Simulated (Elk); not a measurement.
**Band structure of TiNb**

```xyz
2
Lattice="1.6410 -2.3180 0.0000 1.6410 2.3180 0.0000 0.0000 0.0000 4.6459" Properties=species:S:1:pos:R:3 pbc="T T T"
Ti    1.6410    0.0000    2.3230
Nb    0.0000    0.0000    0.0000
```

Atoms are numbered in the order listed.

Conventional cell: a = 3.282 Å, b = 4.636 Å, c = 4.646 Å, α = 90.00°, β = 90.00°, γ = 90.00°. Around Ti (atom 1) lie 4 Ti at 2.84 Å and 4 Nb at 2.84 Å. Nb (atom 2) is surrounded by 4 Nb at 2.84 Å and 4 Ti at 2.84 Å.

The cell is the one relaxed in the Materials Project (mp-1216634), not relaxed further here; entries there can be hypothetical.

Spin polarisation is left out, and whether a magnetic state lies lower isn't shown here.

The calculation used DFT, PBE, all-electron APW+lo, Dirac cores, scalar-relativistic bands (Elk 11.2.3 with local patches).

The runs use a Γ-centred 12×12×7 k mesh, Fermi–Dirac smearing of 0.0544 eV, R·Kmax = 8 on the mean sphere radius, lmax = 10, no spin polarisation; no run of a second program bears this one out, and levels, gaps and moments can depend on Elk's basis and start.

Points in fractions of the reciprocal vectors of this cell: Γ (0, 0, 0), Y (-0.5, 0.5, 0), C0 (-0.375, 0.625, 0), Σ0 (0.375, 0.375, 0), Z (0, 0, 0.5), A0 (0.375, 0.375, 0.5), E0 (-0.375, 0.625, 0.5), T (-0.5, 0.5, 0.5). The path joins them by straight lines in the order Γ–Y–C0–Σ0–Γ–Z–A0–E0–T; legs that retrace an earlier one aren't tabulated. Energies are in eV from the Fermi level.

Is there a gap?

none: with an odd electron count and no spin polarisation the bands can't all be full, a metal in this set-up (spin order or a larger cell could open a gap).

List the levels between -5 and 5 eV at the symmetry points.


Γ: -3.18, -1.18, 0.72, 0.73, 0.75, 1.67, 2.69, 2.76, 3.30, 3.81
Y: -3.52, -2.96, -2.57, -1.00, 1.63, 2.91, 3.39, 3.97, 4.57, 4.58
C0: -2.45, -2.32, -1.99, -1.18, 0.39, 2.76, 2.85, 3.13, 3.44, 3.93
Σ0: -2.45, -2.32, -1.99, -1.18, 0.39, 2.76, 2.85, 3.13, 3.44, 3.93
Z: -4.20, -3.84, -0.77, -0.25, 0.17, 0.49, 2.31, 2.37, 2.75, 2.81, 2.87, 3.61
A0: -1.75, -1.69, -1.16, -0.75, -0.70, -0.50, 3.07, 3.10, 3.58, 3.62
E0: -1.75, -1.69, -1.16, -0.75, -0.70, -0.50, 3.07, 3.10, 3.58, 3.62
T: -2.89, -2.06, -1.49, -0.79, 0.82, 1.19, 1.72, 1.94, 4.01

Run time: the Elk run behind this (2 atoms in its input) took 2.5 min (wall time) on one thread (processor not recorded). Launch command: `OMP_NUM_THREADS=1 elk`.
